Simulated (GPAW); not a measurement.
Crystal: Fe.

```
Fe
1.0
     0.00000    1.94174    1.96511
     1.49844    0.00000    1.96511
     1.49844    1.94174    0.00000
Fe
1
Direct
  0.00000 0.00000 0.00000
```

- Program: GPAW 26.7.0
- Task: relaxation of cell and atoms
- Functional: PBEsol
- Dispersion: D4
- Potentials or basis: PAW data sets generated in the run's folder for this functional
- Cutoff: 600 eV
- Basis: pw
- k mesh: 9 × 9 × 9
- Occupations: fermi-dirac, width 0.05 eV
- Spin: collinear spin, ferromagnetic start
- Starting moments: [3.0] μB

At the start: pressure -11.0 GPa; volume 11.44 Å³/atom.

Where does the relaxation end?

Over 8 steps the energy falls by 45.8 meV/atom and the volume is 10.81 Å³/atom (-5.5 %); space group Im-3m (No. 229, to 0.05 Å); moment 2.08 μB per cell.

The path:
| step | energy change (eV) | largest force (eV/Å) | pressure (GPa) | volume (Å³) |
| --- | --- | --- | --- | --- |
| 1 | 0.0000 | 0.0000 | -11.04 | 11.44 |
| 2 | -0.0233 | 0.0000 | -4.94 | 11.06 |
| 3 | -0.0337 | 0.0000 | 3.43 | 10.67 |
| 4 | -0.0375 | 0.0000 | 2.71 | 10.70 |
| 5 | -0.0451 | 0.0000 | -0.10 | 10.81 |
| 6 | -0.0458 | 0.0000 | -0.13 | 10.81 |
| 7 | -0.0458 | 0.0000 | 0.00 | 10.81 |
| 8 | -0.0458 | 0.0000 | 0.04 | 10.81 |

Final structure:
```
Fe
1.0
     0.00000    1.97026    1.96942
     1.39259    0.00000    1.96942
     1.39259    1.97026    0.00000
Fe
1
Cartesian
  0.0000 0.0000 0.0000
```

Caveat: each step starts from the last one's moments, so a moment once lost doesn't come back; the real-space grid changes only in steps as the cell moves; pairwise dispersion overbinds metals, which lowers pressure and volume.

Run time: the PBEsol+D4 cell relaxation behind this took 2.7 min of wall time on one thread of Arm Neoverse V2. The host was shared, so the time is rough.
